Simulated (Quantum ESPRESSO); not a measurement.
# CaZn (P-6m2) in Quantum ESPRESSO: equation of state

Aim: energy against volume of CaZn in PBE, for its equilibrium volume and stiffness.

All numbers are computed with Quantum ESPRESSO 7.5; they aren't measurements. Logs are shortened: lines on timing, memory, paths and dates and some standing lists are left out, and cuts for length are marked.

### Step 1. The crystal as given

The structure is hexagonal, space group P-6m2 (No. 187). The conventional cell has a = 3.918 Å, b = 3.918 Å, c = 4.331 Å, α = 90.00°, β = 90.00°, γ = 120.00°. Zn (site symmetry -6m2) has 6 Ca at 3.13 Å as nearest neighbours. Ca (site symmetry -6m2) is surrounded by 6 Zn at 3.13 Å.

The cell comes from a database or a generator and needn't be the stable form of this composition.

### Step 2. Single point, PBE, 27.06 Å³/atom

pw.in reads:

```
&CONTROL
  calculation = 'scf'
  prefix = 'pwscf'
  outdir = './tmp'
  pseudo_dir = './pseudo'
  tprnfor = .true.
  tstress = .true.
  disk_io = 'nowf'
/
&SYSTEM
  ibrav = 0
  nat = 2
  ntyp = 2
  ecutwfc = 55
  ecutrho = 440
  nbnd = 22
  occupations = 'smearing'
  smearing = 'fd'
  degauss = 0.00367493
/
&ELECTRONS
  conv_thr = 4d-10
  electron_maxstep = 120
  mixing_beta = 0.5
/
ATOMIC_SPECIES
Zn    65.3800 Zn_pbe_v1.uspp.F.UPF
Ca    40.0780 Ca_pbe_v1.uspp.F.UPF
CELL_PARAMETERS angstrom
   3.8381851103    0.0000000000    0.0000000000
  -1.9190925551    3.3239658100    0.0000000000
   0.0000000000    0.0000000000    4.2422230308
ATOMIC_POSITIONS crystal
Zn     0.6666666667    0.3333333333    0.5000000000
Ca     0.0000000000    0.0000000000    0.0000000000
K_POINTS automatic
8 8 6 0 0 0
```

Potentials or basis: SSSP 1.3 efficiency PBE.

The run is started by

```sh
OMP_NUM_THREADS=1 pw.x -in pw.in > pw.out
```

pw.out:

```text
This program is part of the open-source Quantum ESPRESSO suite
     for quantum simulation of materials; please cite
         "P. Giannozzi et al., J. Phys.:Condens. Matter 21 395502 (2009);
         "P. Giannozzi et al., J. Phys.:Condens. Matter 29 465901 (2017);
         "P. Giannozzi et al., J. Chem. Phys. 152 154105 (2020);
     in publications or presentations arising from this work. More details at

     Message from routine setup:
     using ibrav=0 with symmetry is DISCOURAGED, use correct ibrav instead

     G-vector sticks info
     --------------------
     sticks:   dense  smooth     PW     G-vecs:    dense   smooth      PW
     Sum        1597     805    241                56933    20089    3249

     Using Slab Decomposition

     bravais-lattice index     =            0
     lattice parameter (alat)  =       7.2531  a.u.
     unit-cell volume          =     365.2351 (a.u.)^3
     number of atoms/cell      =            2
     number of atomic types    =            2
     number of electrons       =        30.00
     number of Kohn-Sham states=           22
     kinetic-energy cutoff     =      55.0000  Ry
     charge density cutoff     =     440.0000  Ry
     scf convergence threshold =      4.0E-10
     mixing beta               =       0.5000
     number of iterations used =            8  plain     mixing
     Exchange-correlation= SLA  PW   PBE  PBE
                           (   1   4   3   4   0   0   0)

     celldm(1)=   7.253119  celldm(2)=   0.000000  celldm(3)=   0.000000
     celldm(4)=   0.000000  celldm(5)=   0.000000  celldm(6)=   0.000000

     crystal axes: (cart. coord. in units of alat)
               a(1) = (   1.000000   0.000000   0.000000 )
               a(2) = (  -0.500000   0.866025   0.000000 )
               a(3) = (   0.000000   0.000000   1.105268 )

     reciprocal axes: (cart. coord. in units 2 pi/alat)
               b(1) = (  1.000000  0.577350 -0.000000 )
               b(2) = (  0.000000  1.154701  0.000000 )
               b(3) = (  0.000000 -0.000000  0.904758 )

     PseudoPot. # 1 for Zn read from file:
     Zn_pbe_v1.uspp.F.UPF
     Pseudo is Ultrasoft, Zval = 20.0
     Generated by new atomic code, or converted to UPF format
     Using radial grid of  943 points,  6 beta functions with:
                l(1) =   0
                l(2) =   0
                l(3) =   1
                l(4) =   1
                l(5) =   2
                l(6) =   2
     Q(r) pseudized with  8 coefficients,  rinner =    1.100   1.100   1.100
                                                       1.100   1.100

     PseudoPot. # 2 for Ca read from file:
     Ca_pbe_v1.uspp.F.UPF
     Pseudo is Ultrasoft + core correction, Zval = 10.0
     Generated by new atomic code, or converted to UPF format
     Using radial grid of  845 points,  6 beta functions with:
                l(1) =   0
                l(2) =   0
                l(3) =   1
                l(4) =   1
                l(5) =   2
                l(6) =   2
     Q(r) pseudized with  8 coefficients,  rinner =    1.500   1.500   1.500
                                                       1.500   1.500

     atomic species   valence    mass     pseudopotential
     Zn               20.00    65.38000     Zn( 1.00)
     Ca               10.00    40.07800     Ca( 1.00)

     12 Sym. Ops. (no inversion) found

   Cartesian axes

     site n.     atom                  positions (alat units)
         1        Zn     tau(   1) = (   0.5000000   0.2886751   0.5526340  )
         2        Ca     tau(   2) = (   0.0000000   0.0000000   0.0000000  )

     number of k points=    40  Fermi-Dirac smearing, width (Ry)=  0.0037
                       cart. coord. in units 2pi/alat
        k(    1) = (   0.0000000   0.0000000   0.0000000), wk =   0.0052083
        k(    2) = (   0.0000000   0.0000000   0.1507930), wk =   0.0104167
        k(    3) = (   0.0000000   0.0000000   0.3015860), wk =   0.0104167
        k(    4) = (   0.0000000   0.0000000  -0.4523790), wk =   0.0052083
        k(    5) = (   0.0000000   0.1443376   0.0000000), wk =   0.0312500
        k(    6) = (   0.0000000   0.1443376   0.1507930), wk =   0.0625000
[... 32 lines left out ...]
        k(   39) = (   0.2500000   0.5773503   0.3015860), wk =   0.0625000
        k(   40) = (   0.2500000   0.5773503  -0.4523790), wk =   0.0312500

     Dense  grid:    56933 G-vectors     FFT dimensions: (  50,  50,  54)

     Smooth grid:    20089 G-vectors     FFT dimensions: (  36,  36,  40)

     Check: negative core charge=   -0.000001

     Initial potential from superposition of free atoms

     starting charge      29.9944, renormalised to      30.0000
     Starting wfcs are   23 randomized atomic wfcs

     Self-consistent Calculation

     iteration #  1     ecut=    55.00 Ry     beta= 0.50
     Davidson diagonalization with overlap
     ethr =  1.00E-02,  avg # of iterations =  2.9

     Threshold (ethr) on eigenvalues was too large:
     Diagonalizing with lowered threshold

     Davidson diagonalization with overlap
     ethr =  1.92E-04,  avg # of iterations =  2.4

     total energy              =    -536.46097976 Ry
     estimated scf accuracy    <       0.05819324 Ry
[... 57 lines left out ...]
     iteration # 10     ecut=    55.00 Ry     beta= 0.50
     Davidson diagonalization with overlap
     ethr =  5.12E-12,  avg # of iterations =  2.0

     End of self-consistent calculation

          k = 0.0000 0.0000 0.0000 (  2557 PWs)   bands (ev):

  -118.7365 -72.8885 -72.8843 -72.8843 -33.8793 -14.9067 -14.8305 -14.8305
     0.2974   0.3868   0.3868   0.3947   0.3947   1.2246   8.3595   9.6629
     9.7943   9.7943  11.5867  11.5867  14.5918  15.0033
[... 87 lines left out ...]
  -118.7365 -72.8884 -72.8843 -72.8842 -33.8670 -14.9458 -14.9281 -14.8562
     0.3193   0.3423   0.3826   0.4379   0.4603   3.9560   6.4437   7.6537
     8.9138   9.5598  11.6884  11.8367  13.1980  14.0990

          k = 0.0000-0.5774 0.0000 (  2506 PWs)   bands (ev):

  -118.7365 -72.8884 -72.8843 -72.8842 -33.8668 -14.9725 -14.8878 -14.8635
     0.3059   0.3538   0.3731   0.3771   0.4770   3.8869   5.5689   8.7841
     8.9163  11.2066  11.2948  12.2612  12.6705  14.0296

          k = 0.0000-0.5774 0.1508 (  2514 PWs)   bands (ev):

  -118.7365 -72.8884 -72.8843 -72.8842 -33.8664 -14.9708 -14.8969 -14.8629
     0.3141   0.3414   0.3753   0.3956   0.4768   4.0022   5.7477   8.3233
     9.0697  10.2601  12.1357  12.3436  12.6763  13.2169

          k = 0.0000-0.5774 0.3016 (  2506 PWs)   bands (ev):

  -118.7365 -72.8884 -72.8843 -72.8842 -33.8656 -14.9674 -14.9151 -14.8616
     0.3180   0.3326   0.3800   0.4297   0.4761   4.2539   6.2559   7.5866
     8.9653   9.6243  11.7812  12.2165  13.1381  13.6649

          k = 0.0000-0.5774-0.4524 (  2508 PWs)   bands (ev):

  -118.7365 -72.8884 -72.8843 -72.8842 -33.8652 -14.9656 -14.9242 -14.8610
     0.3106   0.3374   0.3826   0.4470   0.4755   4.3972   6.9067   6.9231
     8.7148   9.4055  11.7654  12.2342  13.2874  13.3027

          k = 0.1250 0.2165 0.0000 (  2509 PWs)   bands (ev):
[... 115 lines left out ...]
  -118.7365 -72.8884 -72.8843 -72.8842 -33.8639 -14.9409 -14.9214 -14.9038
     0.3304   0.3593   0.3941   0.4402   0.4416   4.6968   6.9696   7.1657
     8.4564   8.9438  11.8109  12.6561  12.9266  13.1603

     the Fermi energy is     7.4750 ev

!    total energy              =    -536.48558531 Ry
     estimated scf accuracy    <          3.0E-11 Ry
     smearing contrib. (-TS)   =      -0.00124155 Ry
     internal energy E=F+TS    =    -536.48434376 Ry

     The total energy is F=E-TS. E is the sum of the following terms:
     one-electron contribution =    -493.10098219 Ry
     hartree contribution      =     251.19453165 Ry
     xc contribution           =     -53.97772055 Ry
     ewald contribution        =    -240.60017267 Ry

     convergence has been achieved in  10 iterations

     Forces acting on atoms (cartesian axes, Ry/au):

     atom    1 type  1   force =     0.00000000    0.00000000    0.00000000
     atom    2 type  2   force =    -0.00000000   -0.00000000    0.00000000

     Total force =     0.000000     Total SCF correction =     0.000000

     Computing stress (Cartesian axis) and pressure

          total   stress  (Ry/bohr**3)                   (kbar)     P=       14.37
   0.00011707  -0.00000000  -0.00000000           17.22       -0.00       -0.00
  -0.00000000   0.00011707   0.00000000           -0.00       17.22        0.00
  -0.00000000   0.00000000   0.00005888           -0.00        0.00        8.66

=------------------------------------------------------------------------------=
   JOB DONE.
=------------------------------------------------------------------------------=
```

Wall time 83 s (1 thread of AMD EPYC, shared host); peak memory 0.26 GiB.

Results:

```
Free energy            : -7299.2582 eV
Pressure               : 1.4 GPa
Band gap on the k mesh : none (metal or under the smearing width)
```

[end of part 1 of 2]
